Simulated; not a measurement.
Could Sn2Pt exist in this structure?

Plane-wave DFT with scalar-relativistic PAW potentials. The crystal relaxes under PBE to Fm-3m with a = 6.553 Å, 23.46 Å³/atom. No spin polarisation.

```cif
data_structure
_symmetry_space_group_name_H-M 'Fm-3m'
_symmetry_Int_Tables_number 225
_cell_length_a 6.5535
_cell_length_b 6.5535
_cell_length_c 6.5535
_cell_angle_alpha 90.000
_cell_angle_beta 90.000
_cell_angle_gamma 90.000
_cell_volume 281.46
loop_
_atom_site_label
_atom_site_type_symbol
_atom_site_symmetry_multiplicity
_atom_site_Wyckoff_symbol
_atom_site_fract_x
_atom_site_fract_y
_atom_site_fract_z
_atom_site_occupancy
Sn1 Sn 8 c 0.25000 0.75000 0.75000 1
Pt1 Pt 4 a 0.00000 0.00000 0.00000 1
```

Test it against the elements, against displacements at the zone centre and against strain.

- Energy over the elements: -0.439 eV/atom (PBE, standard states in the same functional, gases uncorrected)
- Optical modes at Γ: all 6 real, 134 to 145 cm⁻¹ (LDA, no gap at this level, so no LO-TO term)
- Least eigenvalue of the elastic tensor: 23 GPa (LDA, smearing 0.15 eV on a cell relaxed with it; where the run has no gap this value hangs on mesh and smearing)

It passes all three tests. So it is a local minimum against everything tried and bound against the elements. Modes at other wave vectors, other structures and decomposition into other compounds weren't tested here. The modes and the tensor belong to cells relaxed at their own level (21.93 Å³/atom for the tensor), not to the cell shown; modes and shear constants soften as a cell grows, so the larger cell shown may fail a test that the smaller one passes.

Spin-orbit coupling is left out, which matters for the bands of heavy elements.

Timing: 7 timed runs behind this took 4.2 s to 3.5 min of wall time each (median 9.2 s), on 1 to 4 threads of various Arm Neoverse and Intel Xeon processors (where recorded). Among them: PBE cell relaxation (3 atoms), 9.2 s on 4 threads; LDA phonon run, 85 s on one thread; LDA elastic-constant run (3 atoms), 3.5 min on one thread. The times give a sense of scale, and aren't a controlled comparison. Some hosts were shared, and the program was a development build.
